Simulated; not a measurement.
Calculated field gradients at the nuclei for Te2W

The cell is a structure deposited in the COD.

```xyz
12
Lattice="3.4960 0.0000 0.0000 0.0000 6.2820 0.0000 0.0000 0.0000 14.0700" Properties=species:S:1:pos:R:3 pbc="T T T"
Te    1.7480    4.4345   12.7122
Te    0.0000    1.8475    5.6772
Te    0.0000    4.0462    9.2173
Te    1.7480    2.2358    2.1823
Te    1.7480    0.9316    8.5925
Te    0.0000    5.3504    1.5575
Te    0.0000    1.2551   12.1002
Te    1.7480    5.0269    5.0652
W     0.0000    2.8809    0.2096
W     1.7480    3.4011    7.2446
W     1.7480    0.6251    0.0000
W     0.0000    5.6569    7.0350
```

Sites (sets of like atoms) are named by element and the number of their first atom in this list.

Level of theory: DFT, PBE, plane waves and PAW, scalar-relativistic, 420 eV cutoff, Γ-centred 12×7×3 k-points, Fermi–Dirac smearing 0.02 eV.

V_zz is the principal component of the electric field gradient with the largest magnitude, η = (V_xx − V_yy)/V_zz and C_Q = eQV_zz/h.

```json
{"site": "Te1", "atoms (order as listed)": "1, 2", "first shell": "3 W at 2.82 Å", "V_zz (10²¹ V/m²)": "-21.9", "η": "0.95", "C_Q (MHz)": "–"}
{"site": "Te3", "atoms (order as listed)": "3, 4", "first shell": "3 W at 2.71 Å", "V_zz (10²¹ V/m²)": "-12.64", "η": "0.82", "C_Q (MHz)": "–"}
{"site": "Te5", "atoms (order as listed)": "5, 6", "first shell": "3 W at 2.81 Å", "V_zz (10²¹ V/m²)": "-22.4", "η": "0.94", "C_Q (MHz)": "–"}
{"site": "Te7", "atoms (order as listed)": "7, 8", "first shell": "3 W at 2.71–2.72 Å", "V_zz (10²¹ V/m²)": "-12.01", "η": "0.96", "C_Q (MHz)": "–"}
{"site": "W9", "atoms (order as listed)": "9, 10", "first shell": "6 Te at 2.71–2.82 Å, 2 W at 2.86 Å", "V_zz (10²¹ V/m²)": "-17.07", "η": "0.82", "C_Q (MHz)": "–"}
{"site": "W11", "atoms (order as listed)": "11, 12", "first shell": "6 Te at 2.71–2.82 Å, 2 W at 2.86 Å", "V_zz (10²¹ V/m²)": "-17.01", "η": "0.86", "C_Q (MHz)": "–"}
```

Te, W have no stable isotope with a ground-state quadrupole moment in the table, so no C_Q is given.

With no gap above 0.1 eV, as in a metal, the gradients converge slowly in k; expect changes of a tenth or more on a denser mesh. Without spin–orbit coupling the gradients at and beside Te and W can be off by some per cent, at some sites by more. Where η is near 1 the sign of V_zz means little.

The run took 45 s of wall time (2.9 min of CPU time) and 1.8 GiB at its peak, on 4 threads of Intel Xeon Platinum 8375C CPU @ 2.90GHz (Ice Lake) (x86_64; 16 cores open to the job, memory cap 8.0 GiB, no GPU), a shared host with a load of 0.3 a core.
